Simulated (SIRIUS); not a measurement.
Crystal: LuH2.

```
Lu H
1.0
     0.00000    2.51650    2.51650
     2.51650    0.00000    2.51650
     2.51650    2.51650    0.00000
Lu H
1 2
Direct
  0.00000 0.00000 0.00000
  0.75000 0.75000 0.75000
  0.25000 0.25000 0.25000
```

* Program: SIRIUS 7.12.0
* Task: single point
* Functional: PBE
* Potentials or basis: all-electron FP-LAPW
* Cutoff: 168 eV
* Basis: apw+lo standard
* k mesh: 9 × 9 × 9
* Occupations: fermi-dirac, width 0.05 eV
* Spin: no spin polarisation

On this cell: largest force zero by symmetry; band gap on the k mesh none (metal or under the smearing width).

The same run follows on a disturbed copy (atoms moved at random):

```
CELL_PARAMETERS angstrom
0.00000 2.51650 2.51650
2.51650 0.00000 2.51650
2.51650 2.51650 0.00000
ATOMIC_POSITIONS crystal
Lu 0.99041 0.99416 0.01584
H 0.75380 0.73408 0.77011
H 0.23361 0.26464 0.24850
```

Question: What changes?

Answer: The energy (extrapolated to zero smearing) moves by +5.7 meV/atom; largest force 0.330 eV/Å; band gap on the k mesh none (metal or under the smearing width).

Forces in eV/Å, atoms in the order of the input:
```
Lu   0.006 -0.056  0.134
H    0.064 -0.234  0.005
H   -0.070  0.290 -0.140
```

Time and hardware: of two timed runs behind this (PBE single point; inputs of 3 atoms), the shorter took 85 s of wall time and the longer 7.5 min, on one thread of Arm Neoverse V1. The hosts were shared with other jobs, which can slow a run.
